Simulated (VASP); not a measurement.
Runs of VASP 6.6.1 on TiNi. All rows change the cell; the cell of one of them follows. It takes space group Pm-3m (No. 221, cubic). The conventional cell has a = 2.927 Å, b = 2.927 Å, c = 2.927 Å, α = 90.00°, β = 90.00°, γ = 90.00°. Ni (site symmetry m-3m) has 8 Ti at 2.53 Å as nearest neighbours. Around Ti (site symmetry m-3m) lie 8 Ni at 2.53 Å. The cell comes from a database or a generator and needn't be the stable form of this composition.

| cell | gap on the mesh (eV) | pressure (GPa) | moment (μB) |
| --- | --- | --- | --- |
| volume scaled by 0.94 | none | (a) | 0.00 |
| volume scaled by 0.96 | none | 11.1 | 0.00 |
| volume scaled by 1.04 | none | -2.5 | 0.01 |
| volume scaled by 0.98 | none | (b) | 0.00 |

Alike in all rows: task single point; level PBE; potentials or basis VASP PAW PBE potentials, release 64 (Ni, Ti_sv); spin collinear, typed start; k mesh 9 × 9 × 9; cutoff (eV) 520; smearing fermi-dirac 0.05 eV.

Q: Estimate the missing entries.

A: (a) 15.7; (b) 7.2.

Caveats: so large a pressure means that the cell lies far from this level's equilibrium, or that cutoff or potentials fall short (some runs).

A gap of «none» marks a metal or a gap under the smearing width.

Time and hardware: 4 timed runs behind this (PBE single point; inputs of 2 atoms) took 76 s to 1.8 min of wall time each, on one MPI rank of AMD EPYC 7571. Launch command: `mpirun -np 1 vasp_std > vasp.out`. The hosts were shared with other jobs, which can slow a run.
